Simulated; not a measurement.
**MnIr: the effect of functional**

Crystal: MnIr.

```xyz
2
Lattice="2.7439 0.0000 0.0000 0.0000 2.7439 0.0000 0.0000 0.0000 3.6671" Properties=species:S:1:pos:R:3 pbc="T T T"
Ir    0.0000    0.0000    0.0000
Mn    1.3720    1.3720    1.8336
```

The cell isn't the ideal one: volume scaled by 1.02.

Alike in all runs:

```yaml
Program: an electronic-structure code
Task: single point
Potentials_or_basis: built-in PAW
k_mesh: 10 × 10 × 7
Occupations: fermi-dirac, width 0.05 eV
Spin: collinear spin, ferromagnetic start
Starting_moments: "[0.6, 4.0] μB"
```

```tsv
functional	cutoff	pressure (GPa)	moment (μB)
LDA	420 eV (not typed: the program's choice for these potentials)	-31.0	1.48
PBEsol	420 eV (not typed: the program's choice for these potentials)	?	?
r2SCAN	500 eV (not typed: the program's choice for these potentials)	0.3	3.24
```

Task: What does the run with functional PBEsol give?

Result: Pressure -14.4 GPa; moment 2.59 μB.

Caveats: the PAW data sets come from PBE, with cores solved anew for the run's functional, which leaves a small shift of forces and pressure; the starting moments weren't kept; the magnetic or orbital state may not be the lowest (some runs).

Wall time of the runs with 2 atoms in the input: LDA single point, 11 s; r2SCAN single point, 22 s; PBEsol single point, 36 s. They ran on 2 threads of AMD EPYC (Zen 3). This isn't a like-for-like benchmark. The hosts were shared, and the program was a development build.
